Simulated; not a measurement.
Atomic volumes across the Si–Ge system

The calculation used an electronic-structure code, DFT PBE, scalar-relativistic, plane waves, PAW. Settings: cutoff 420 eV, Γ-centred meshes spaced at most about 0.3 Å⁻¹, and about 0.25 Å⁻¹ or finer for metals (2π included), Gaussian smearing. No spin polarisation.

These are the lowest structures computed at each composition that lie within 60 meV/atom of the hull of the phases computed. Formation energies are uncorrected and refer to the elements' standard structures at the same level.

| phase | form | source | x(Ge) | ΔE_f (eV/atom) | V (Å³/atom) |
| --- | --- | --- | --- | --- | --- |
| Si7Ge | P-43m | Materials Project | 0.125 | 0.01 | 20.80 |
| Si4Ge | I4_1/a | invented | 0.200 | 0.01 | 21.02 |
| Si3Ge | I-42d | invented | 0.250 | 0.01 | 21.17 |
| Si4Ge3 | R-3 | invented | 0.429 | 0.01 | 21.74 |
| SiGe | zinc blende type, F-43m | Materials Project | 0.500 | 0.03 | 21.93 |
| SiGe3 | I-42d | invented | 0.750 | 0.01 | ? |
| SiGe7 | P-4m2 | invented | 0.875 | 0.01 | 23.39 |

Question: Fit volume against composition (a straight line in the spirit of Zen's rule, through the compounds alone) and estimate the volume per atom of SiGe3.

Answer: Over the 6 rows the mean fraction of Ge is 0.39650 and the mean volume is 21.675 Å³/atom. The sums of products of deviations are S_xx = 0.3745 and S_xy = 1.289, so the slope is 1.289/0.3745 = 3.442 (r = 1.00, rms misfit 0.06 Å³/atom). At 0.750 the line gives 21.675 + (3.442) × (0.750 − 0.39650) = 22.89 Å³/atom. The computed value is 22.87 Å³/atom, so the line is off by +0.02 Å³/atom, no more than the largest miss among the fitted rows (0.10 Å³/atom). Series like this were kept mostly where the rows, the open one included, follow a line; many others don't. Its cell: I-42d (No. 122), a = 5.676 Å, c = 11.354 Å.

Some candidate types were left out of the draw beforehand, so a known form may be missing.
